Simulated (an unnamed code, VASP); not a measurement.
## LiCl: VASP beside the unnamed code

Aim: how closely do two programs agree when they are given the same cell, functional and k mesh? The cell is taken from a series of VASP runs on this material, whose earlier steps may have relaxed, scaled or displaced it; both programs get it as it stands.

Method: plane waves, with VASP 6.6.1 beside it; band structure at r2SCAN with rVV10 and single point at r2SCAN with rVV10, in the unnamed code.

## Step 1: Set-up

It takes space group Fm-3m (No. 225, cubic). The conventional cell has a = 5.058 Å, b = 5.058 Å, c = 5.058 Å, α = 90.00°, β = 90.00°, γ = 90.00°. Nearest to Li lie 6 Cl at 2.53 Å. Cl has 6 Li at 2.53 Å nearest. Farther neighbours and most contacts between anions are not listed.

Structure file:

```cif
data_structure
_symmetry_space_group_name_H-M 'P 1'
_symmetry_Int_Tables_number 1
_cell_length_a 3.5767
_cell_length_b 3.5767
_cell_length_c 3.5767
_cell_angle_alpha 60.000
_cell_angle_beta 60.000
_cell_angle_gamma 60.000
_cell_volume 32.35
loop_
_atom_site_label
_atom_site_type_symbol
_atom_site_fract_x
_atom_site_fract_y
_atom_site_fract_z
_atom_site_occupancy
Li1 Li 0.00000 0.00000 0.00000 1
Cl2 Cl 0.50000 0.50000 0.50000 1
```

## Step 2: VASP: band structure, r2SCAN with rVV10

The same path points are solved in both programs, so levels can be compared one by one.

Lines of VASP's logs that name or quote its potential files are left out.

File INCAR:

```
SYSTEM = LiCl
PREC = Accurate
ENCUT = 650
EDIFF = 1E-06
NELM = 100
ISMEAR = 0
SIGMA = 0.05
LREAL = .FALSE.
ALGO = Normal
METAGGA = R2SCAN
LUSE_VDW = .TRUE.
IVDW_NL = 2
BPARAM = 11.95
CPARAM = 0.0093
LASPH = .TRUE.
NBANDS = 17
LORBIT = 11
LWAVE = .FALSE.
LCHARG = .FALSE.
KPAR = 2
```

File POSCAR:

```
LiCl
1.0
    0.0000000000      2.5291077403      2.5291077403
    2.5291077403      0.0000000000      2.5291077403
    2.5291077403      2.5291077403      0.0000000000
Li Cl
1 1
Direct
    0.0000000000      0.0000000000      0.0000000000
    0.5000000000      0.5000000000      0.5000000000
```

File KPOINTS:

```
Automatic mesh
0
Gamma
8 8 8
0 0 0
```

File KPOINTS_OPT:

```
Line mode
16
Line-mode
Reciprocal
  0.00000000   0.00000000   0.00000000 GAMMA
  0.50000000   0.00000000   0.50000000 X

  0.50000000   0.00000000   0.50000000 X
  0.50000000   0.25000000   0.75000000 W

  0.50000000   0.25000000   0.75000000 W
  0.37500000   0.37500000   0.75000000 K

  0.37500000   0.37500000   0.75000000 K
  0.00000000   0.00000000   0.00000000 GAMMA

  0.00000000   0.00000000   0.00000000 GAMMA
  0.50000000   0.50000000   0.50000000 L

  0.50000000   0.50000000   0.50000000 L
  0.62500000   0.25000000   0.62500000 U

  0.62500000   0.25000000   0.62500000 U
  0.50000000   0.25000000   0.75000000 W

  0.50000000   0.25000000   0.75000000 W
  0.50000000   0.50000000   0.50000000 L

  0.50000000   0.50000000   0.50000000 L
  0.37500000   0.37500000   0.75000000 K

  0.62500000   0.25000000   0.62500000 U
  0.50000000   0.00000000   0.50000000 X
```

PAW data sets: Li_sv and Cl (PBE family, release 64).

Command:

```bash
mpirun -np 2 vasp_std
```

Numbers of over 12 decimals in the logs are rounded to 6 here.

What it wrote:

```text
[banner, memory and clock lines left out]
running    2 mpi-ranks, on    1 nodes
 distrk:  each k-point on    1 cores,    2 groups
 distr:  one band on    1 cores,    1 groups

 POSCAR found type information on POSCAR LiCl
 POSCAR found :  2 types and       2 ions
|                                                                             |
|               ----> ADVICE to this user running VASP <----                  |
|                                                                             |
|     You have switched on vdW-DFT.                                           |
|     This routine was written and supplied by Jiri Klimes. We recommend      |
|     that you carefully read and cite the following publications:            |
|       J. Klimes, D.R. Bowler, A. Michelides                                 |
|          J. Phys.: Cond Matt. 22 022201 (2010)                              |
|       J. Klimes, D.R. Bowler, A. Michelides                                 |
|          Phys. Rev. B. 83, 195131 (2011)                                    |
|     and references therein.                                                 |
|                                                                             |

|                                                                             |
|               ----> ADVICE to this user running VASP <----                  |
|                                                                             |
|     You enforced a specific xc type in the INCAR file but a different       |
|     [... a line on the potential file left out ...]
|     I HOPE YOU KNOW WHAT YOU ARE DOING!                                     |
|                                                                             |

 LDA part: xc-table for (None), standard interpolation
 POSCAR, INCAR and KPOINTS ok, starting setup
 FFT: planning ... GRIDC
 FFT: planning ... GRID_SOFT
 FFT: planning ... GRID
 WAVECAR not read
 entering main loop
       N       E                     dE             d eps       ncg     rms          rms(c)
Total rVV10 correction in eV:      0.2423148    10.2462457
Total rVV10 correction in eV:      0.2423148    10.2462457
DAV:   1     0.410098416985E+02    0.41010E+02   -0.44175E+03   986   0.648E+02
DAV:   2    -0.112637630788E+02   -0.52274E+02   -0.49149E+02  1371   0.138E+02
DAV:   3    -0.142309083845E+02   -0.29671E+01   -0.29486E+01  1264   0.303E+01
DAV:   4    -0.143088437657E+02   -0.77935E-01   -0.77897E-01  1378   0.466E+00
DAV:   5    -0.143100559275E+02   -0.12122E-02   -0.12120E-02  1262   0.502E-01    0.266E+00
Total rVV10 correction in eV:      0.2503698    10.2462452
Total rVV10 correction in eV:      0.2503698    10.2462452
DAV:   6    -0.123204944586E+02    0.19896E+01   -0.41899E-01  1084   0.374E+00    0.239E+00
Total rVV10 correction in eV:      0.2680803    10.2462452
Total rVV10 correction in eV:      0.2680803    10.2462452
DAV:   7    -0.123265051362E+02   -0.60107E-02   -0.13379E-01  1227   0.184E+00    0.682E-01
Total rVV10 correction in eV:      0.2614753    10.2462452
Total rVV10 correction in eV:      0.2614753    10.2462452
DAV:   8    -0.123223503848E+02    0.41548E-02   -0.36899E-02  1456   0.829E-01    0.760E-01
Total rVV10 correction in eV:      0.2670927    10.2462452
Total rVV10 correction in eV:      0.2670927    10.2462452
DAV:   9    -0.123210503068E+02    0.13001E-02   -0.55266E-03  1242   0.449E-01    0.991E-02
Total rVV10 correction in eV:      0.2670973    10.2462452
Total rVV10 correction in eV:      0.2670973    10.2462452
DAV:  10    -0.123211196752E+02   -0.69368E-04   -0.43760E-04  1343   0.147E-01    0.403E-02
Total rVV10 correction in eV:      0.2672119    10.2462452
Total rVV10 correction in eV:      0.2672119    10.2462452
DAV:  11    -0.123211417448E+02   -0.22070E-04   -0.11783E-05  1256   0.222E-02    0.540E-02
Total rVV10 correction in eV:      0.2672991    10.2462452
Total rVV10 correction in eV:      0.2672991    10.2462452
DAV:  12    -0.123212343666E+02   -0.92622E-04   -0.11685E-05  1487   0.170E-02    0.142E-02
Total rVV10 correction in eV:      0.2673224    10.2462452
Total rVV10 correction in eV:      0.2673224    10.2462452
DAV:  13    -0.123212111671E+02    0.23199E-04   -0.60828E-07  1436   0.497E-03    0.116E-02
Total rVV10 correction in eV:      0.2673023    10.2462452
Total rVV10 correction in eV:      0.2673023    10.2462452
DAV:  14    -0.123212109144E+02    0.25275E-06   -0.16521E-07   703   0.288E-03
Total rVV10 correction in eV:      0.2672980    10.2462452
Total rVV10 correction in eV:      0.2672980    10.2462452
Total rVV10 correction in eV:      0.2672977    10.2462452
Total rVV10 correction in eV:      0.2672977    10.2462452
   1 F= -.12321211E+02 E0= -.12321211E+02  d E =-.267659E-28
 Start KPOINTS_OPT (optional k-point list driver)
k-point batch [1-29\160]
       N       E                     dE             ncg
DAV:   1    -0.197550924409E+04   -0.11897E+05      986
DAV:   2    -0.338810133479E+04   -0.14126E+04     1320
DAV:   3    -0.346298767603E+04   -0.74886E+02     1347
DAV:   4    -0.346426836882E+04   -0.12807E+01     1506
DAV:   5    -0.346427864479E+04   -0.10276E-01     1351
DAV:   6    -0.346427876197E+04   -0.11718E-03     1434
DAV:   7    -0.346427876422E+04   -0.22473E-05     1351
DAV:   8    -0.346427876427E+04   -0.48670E-07     1153
[...]
k-point batch [146-160\160]
       N       E                     dE             ncg
DAV:   1     0.532273450602E+04   -0.80804E+04      510
DAV:   2     0.465596609642E+04   -0.66677E+03      680
DAV:   3     0.462206750416E+04   -0.33899E+02      696
DAV:   4     0.462124019622E+04   -0.82731E+00      723
DAV:   5     0.462122921325E+04   -0.10983E-01      755
DAV:   6     0.462122916260E+04   -0.50654E-04      738
DAV:   7     0.462122916230E+04   -0.29917E-06      740
```

Parts of OUTCAR (step 2):

```text
ion  position               nearest neighbor table
   1  0.000  0.000  0.000-   2 2.53   2 2.53   2 2.53   2 2.53   2 2.53   2 2.53
   2  0.500  0.500  0.500-   1 2.53   1 2.53   1 2.53   1 2.53   1 2.53   1 2.53

  LATTYP: Found a face centered cubic cell.
 ALAT       =     5.0582154806

 Subroutine GETGRP returns: Found 48 space group operations
 (whereof 48 operations were pure point group operations)

The static configuration has the point symmetry O_h .

 Found     29 irreducible k-points:

   k-points           NKPTS =     29   k-points in BZ     NKDIM =     29   number of bands    NBANDS=     17

   dimension x,y,z NGX =    30 NGY =   30 NGZ =   30
   dimension x,y,z NGXF=    60 NGYF=   60 NGZF=   60

   ENCUT  =  650.0 eV  47.77 Ry    6.91 a.u.   7.44  7.44  7.44*2*pi/ulx,y,z

   NELECT =      10.0000    total number of electrons

 k-points in reciprocal lattice and weights: Automatic mesh
   0.00000000  0.00000000  0.00000000       0.002
   0.12500000  0.00000000  0.00000000       0.016
   0.25000000  0.00000000  0.00000000       0.016
   0.37500000  0.00000000  0.00000000       0.016
   0.50000000  0.00000000  0.00000000       0.008
   0.12500000  0.12500000  0.00000000       0.012
   0.25000000  0.12500000  0.00000000       0.047
   0.37500000  0.12500000  0.00000000       0.047
   0.50000000  0.12500000  0.00000000       0.047
[...]
-0.37500000  0.50000000  0.12500000       0.023
  -0.25000000  0.50000000  0.25000000       0.012

 average (electrostatic) potential at core
       1 -65.9604       2 -95.7115

 E-fermi :   0.8912

 k-point     1 :       0.0000    0.0000    0.0000
  band No.  band energies     occupation
      1     -44.1896      2.00000
      2     -13.6314      2.00000
      3       0.5133      2.00000
      4       0.5133      2.00000
      5       0.5134      2.00000
      6       8.0219      0.00000
      7      13.1685      0.00000
      8      13.1685      0.00000
      9      13.1685      0.00000
     10      15.9848      0.00000
    ...

 k-point     2 :       0.1250    0.0000    0.0000
  band No.  band energies     occupation
      1     -44.1890      2.00000
      2     -13.5464      2.00000
      3      -0.0409      2.00000
      4       0.4661      2.00000
      5       0.4661      2.00000
      6       8.4712      0.00000
      7      12.4470      0.00000
      8      13.1655      0.00000
      9      13.1657      0.00000
     10      14.5621      0.00000
    ...

 k-point     3 :       0.2500    0.0000    0.0000
  band No.  band energies     occupation
      1     -44.1878      2.00000
      2     -13.3293      2.00000
      3      -1.1733      2.00000
      4       0.3581      2.00000
      5       0.3581      2.00000
      6       8.7171      0.00000
      7      12.0622      0.00000
      8      12.0625      0.00000
      9      12.5530      0.00000
     10      15.3609      0.00000
    ...

  Total       -0.0078743     -0.0078743     -0.0078743      0.0000000      0.0000000      0.0000000
  in kB       -0.3899358     -0.3899358     -0.3899358      0.0000000      0.0000000      0.0000000
  external PRESSURE =      -0.3899358 kB  Pullay stress =       0.0000000 kB

  energy-cutoff  :      650.00
  volume of cell :       32.35
      direct lattice vectors                 reciprocal lattice vectors
     0.000000000  2.529107740  2.529107740    -0.197698181  0.197698181  0.197698181
     2.529107740  0.000000000  2.529107740     0.197698181 -0.197698181  0.197698181
     2.529107740  2.529107740  0.000000000     0.197698181  0.197698181 -0.197698181

 POSITION                                       TOTAL-FORCE (eV/Angst)
 -----------------------------------------------------------------------------------
      0.00000      0.00000      0.00000        -0.000000      0.000000     -0.000000
      2.52911      2.52911      2.52911         0.000000     -0.000000      0.000000
 -----------------------------------------------------------------------------------
    total drift:                               -0.000000     -0.000000      0.000000

  FREE ENERGIE OF THE ION-ELECTRON SYSTEM (eV)
  ---------------------------------------------------
  free  energy   TOTEN  =       -12.3212109144 eV

  energy  without entropy=      -12.3212109144  energy(sigma->0) =      -12.32121091

 total charge
# of ion       s       p       d       tot
------------------------------------------
    1        2.005   0.011   0.000   2.016
    2        1.596   3.629   0.000   5.225
--------------------------------------------------
tot          3.601   3.639   0.000   7.241

[... 3 further parts left out ...]
```

The run ends at a pressure of -0.04 GPa.

## Step 3: unnamed code: band structure, r2SCAN with rVV10

The unnamed code runs on its default PAW (the set named soft_2) files.

The same cell, functional, mesh and smearing now go to the unnamed code, which takes its cutoff from its data sets.

File input.yaml:

```yaml
crystal:
  lattice:
    - [0.0, 2.5291077403, 2.5291077403]
    - [2.5291077403, 0.0, 2.5291077403]
    - [2.5291077403, 2.5291077403, 0.0]
  atoms:
    - { symbol: Li, position: [0.0, 0.0, 0.0] }
    - { symbol: Cl, position: [0.5, 0.5, 0.5] }
hamiltonian:
  xc: r2scan
  pseudopotentials: { kind: paw }
  dispersion: rvv10
kpoints:
  mp_grid: { grid: [8, 8, 8] }
  band_path:
    path:
      - [0.0, 0.0, 0.0]
      - [0.16667, 0.0, 0.16667]
      - [0.33333, 0.0, 0.33333]
      - [0.5, 0.0, 0.5]
      - [0.5, 0.08333, 0.58333]
      - [0.5, 0.18333, 0.68333]
      - [0.5, 0.25, 0.75]
      - [0.45, 0.3, 0.75]
      - [0.40833, 0.34167, 0.75]
      - [0.35, 0.35, 0.7]
      - [0.225, 0.225, 0.45]
      - [0.075, 0.075, 0.15]
      - [0.05, 0.05, 0.1]
      - [0.03333, 0.03333, 0.03333]
      - [0.23333, 0.23333, 0.23333]
      - [0.4, 0.4, 0.4]
      - [0.51667, 0.46667, 0.51667]
      - [0.55833, 0.38333, 0.55833]
      - [0.60833, 0.28333, 0.60833]
      - [0.60833, 0.25, 0.64167]
      - [0.55833, 0.25, 0.69167]
      - [0.51667, 0.25, 0.73333]
      - [0.5, 0.3, 0.7]
      - [0.5, 0.38333, 0.61667]
      - [0.5, 0.48333, 0.51667]
      - [0.475, 0.475, 0.55]
      - [0.425, 0.425, 0.65]
      - [0.38333, 0.38333, 0.73333]
      - [0.59167, 0.18333, 0.59167]
      - [0.55, 0.1, 0.55]
      - [0.5, 0.0, 0.5]
    npoints: 1
scf:
  occupations: { method: gaussian, width: 0.05 }
  n_extra_bands: 7
output:
  forces: true
  stress: true
  eigenvalues: true
```

Command:

```bash
dft run input.yaml --threads 2 --pin off --max-ram 4608MiB --backend cpu --events-out ev --progress --plain --runs-dir out
```

What it wrote:

```text
scf.n_extra_bands = 7 over 5 filled bands (N_el = 10.0): the run solves 12 bands
Engine: dft, aarch64-unknown-linux-gnu
Pseudopotentials: kind: paw
Pseudopotential: Li, paw, valence charge 3, recommended cutoff 500 eV (meta_gga), Li.paw
Pseudopotential: Cl, paw, valence charge 7, recommended cutoff 500 eV (meta_gga), Cl.paw
Functional definition: r2SCAN+rVV10
  parameter k0 = 0.174
  parameter k1 = 0.065
  parameter a1 = 4.9479
  exchange = r2scan_x(k0 = k0, k1 = k1, a1 = a1)
  correlation = r2scan_c + rvv10(11.95, 0.0093)
Crystal: 2 atoms, lattice volume = 32.354 Å³
Basis set: ecut = 500 eV, 869 PW (Γ), exchange–correlation on 120×120×120 points (64 copies of the dense FFT grid, shifted against one another)
Bands: 12, of which v1, the nominal top of the filled ones, is band 5 counted from 1 (4 counted from 0)
Symmetry: 48 space group operations
Space group: Fm-3m (ITA 225), of the structure as read, at distance tolerance 3.2e-5 Å
k-points: 29 of 512
Non-local potential: Li, projectors of the file, l = 0: 3, l = 1: 2, l = 2: 1
Non-local potential: Cl, projectors of the file, l = 0: 2, l = 1: 2, l = 2: 2
PAW form: soft (Blöchl's): semilocal exchange-correlation on the pseudo side does not see the compensation charge
rVV10 density: all electrons in the spheres
PAW frozen core: Cl, regenerated for the run's functional (the file was generated under x = pbe(κ = 0.804, μ = 0.219515), c = pbe(β = 0.066725))
PAW one-centre angular grid: Li, 302 points (default); XC on 327 of its mesh's 2665 points in the sphere
PAW one-centre angular grid: Cl, 302 points (default); XC on 160 Gauss nodes
Initial density: superposition of atomic densities (neutral atoms: chi_scale 0, normalization atom), corrected by the library's trained network
Initial wavefunctions: pseudopotential atomic-orbital guess
Functional: x = r2scan, c = r2scan + rvv10(b = 11.95, C = 0.0093); τ floored in thin density (d = 2e-4 eV/Å³)
SCF iter   1: F=—  HF=-1292.059115 eV  |F-HF|=—  |Δ(HF+E_count)|=         —  Δρ=4.66e-3  dr2=4.06e-3  dr2_τ=2.13e-3  ethr=1.77e-3  ⟨swp⟩=7.3  Hψ=2325  notcnv=0  defer=1
preconditioner: auto → none  [insulator: Δε(μ)=7.379 eV  Ē_g=18.027 eV  σ=0.050 eV  W_gap=1.00  n_scr=8 (ndim 8)  ℏωp=18.5 eV  f_vac=0.000  D(μ)=0.00/eV (n_scr^D=0)  ε∞_Penn≈2.0]
SCF iter   2: F=—  HF=-1292.080428 eV  |F-HF|=—  |Δ(HF+E_count)|=   2.13e-2  Δρ=1.97e-3  dr2=5.91e-4  dr2_τ=6.06e-5  ethr=4.06e-5  ⟨swp⟩=2.1  Hψ=825  notcnv=0  defer=70
SCF iter   3: F=—  HF=-1292.080433 eV  |F-HF|=—  |Δ(HF+E_count)|=   5.61e-6  Δρ=6.42e-4  dr2=6.05e-5  dr2_τ=9.40e-6  ethr=5.91e-6  ⟨swp⟩=1.0  Hψ=278  notcnv=0  defer=70
SCF iter   4: F=—  HF=-1292.080445 eV  |F-HF|=—  |Δ(HF+E_count)|=   1.15e-5  Δρ=2.62e-5  dr2=1.96e-7  dr2_τ=2.47e-8  ethr=6.05e-7  ⟨swp⟩=1.9  Hψ=413  notcnv=0  defer=70
iter 5 did not close the SCF: its close was put off for the readings that it lacked (scf_convergence_deferred on its scf_iter line)
SCF iter   5: F=-1292.080445 eV  HF=-1292.080445 eV  |F-HF|=6.67e-9  |Δ(HF+E_count)|=   1.96e-7  Δρ=6.55e-6  dr2=2.43e-9  dr2_τ=1.06e-9  ethr=1.96e-9  ⟨swp⟩=2.0  Hψ=381  notcnv=0  defer=70
SCF iter   6: F=-1292.080445 eV  HF=-1292.080445 eV  |F-HF|=1.68e-11  |Δ(HF+E_count)|=   7.20e-9  Δρ=6.20e-7  dr2=1.32e-10  dr2_τ=1.36e-11  ethr=2.43e-11  ⟨swp⟩=5.2  Hψ=1557  notcnv=0
SCF 1 converged in 6 iterations: F = -1292.080445 eV  dr2 = 1.32e-10
  greatest PAW one-centre occupation: 0.999 electrons in one spin orbital (limit 2), on the Li atom at site 0 (counted from 0), in its partial waves of l = 0
NSCF: frozen V_eff on 31 k-points
SCF converged after 6 iterations
Free energy (F): -1292.080445 eV
Harris-Foulkes:  -1292.080445 eV  (|F-HF|=1.68e-11)
Internal energy: -1292.080445 eV  (E = F + TS)
E sigma→0 (E₀):  -1292.080445 eV
Fermi energy:    5.410494 eV
--- Per-component energies (eV) ---
  E_band       = -107.571224
  E_kinetic    = 183.899548
  E_local      = -315.434373  (includes V_loc(G=0)·N_el)
  E_nonlocal   = -4.942977
  E_hartree    = 91.565470
  E_xc         = -114.910414
  E_vxc        = -150.827833  (∫ρ·V_xc dr)
  E_paw        = -688.463110  (= ΣΔE_a)
  E_vpaw       = -11.387117  (= ΣTr[D̂ρ^β])
  E_aug_tail   = -0.000061  (compensation charges beyond the density's cutoff)
  E_vtau       = 7.990781  (kinetic-family band-sum trace: ∫τ·v_τ [+ j·A + Jᵃ·Aᵃ] dr)
  E_ewald      = -443.658121
  E_core_change = -0.136407  (= ΣΔE_core)
  E_smearing   = -0.000000  (= −TS)
  E_closure    = 0.000000  (closes the sum)
  Σ components = -1292.080445   (vs F -1292.080445, Δ=0.00e0)
--- Forces (eV/Å), atoms counted from 1 ---
  atom   1  Li    -0.00000000    -0.00000000    -0.00000000
  atom   2  Cl     0.00000000    -0.00000000    -0.00000000
  max |Σ_I F_I| component: 1.09e-29 eV/Å
--- Stress (GPa, compression-positive) ---
        0.504070       0.000000      -0.000000
        0.000000       0.504070      -0.000000
       -0.000000      -0.000000       0.504070
  P = ⅓ Tr σ = 0.5041 GPa (5.041 kbar)
--- Band table (eV; the first three rows and the last of 29) ---
  k-point 0: bands = [... 1 lower, -12.4509, 1.6977, 1.6977, 1.6977, 9.1229, 14.1904, 14.1904, 14.1904, ... 3 higher]
  k-point 1: bands = [... 1 lower, -12.3650, 1.1368, 1.6503, 1.6503, 9.5881, 13.5139, 14.2044, 14.2044, ... 3 higher]
  k-point 2: bands = [... 1 lower, -12.1453, -0.0054, 1.5420, 1.5420, 9.8696, 13.1510, 13.1510, 13.6365, ... 3 higher]
  k-point 28: bands = [... 1 lower, -11.5259, -0.6169, -0.6169, 0.5326, 12.1098, 12.7974, 12.9668, 12.9668, ... 3 higher]
```

Elapsed: 4 s, on 2 threads of Arm Neoverse N1, shared host; peak memory 0.4 GiB.

(Part 1 of 2 ends here.)

[Lines on the potential files, build, host, timing and source positions are cut from VASP's logs without a mark.]

[Logs are printed without paths, hosts, clocks, repeated set-up lines and the standing remarks that a program may print on its own settings, such as how far it seeks lower states.]

[Hosts, paths, dates, database ids (printed as entryN), source tags and the programs' standing remarks are cut or masked in the printed files.]
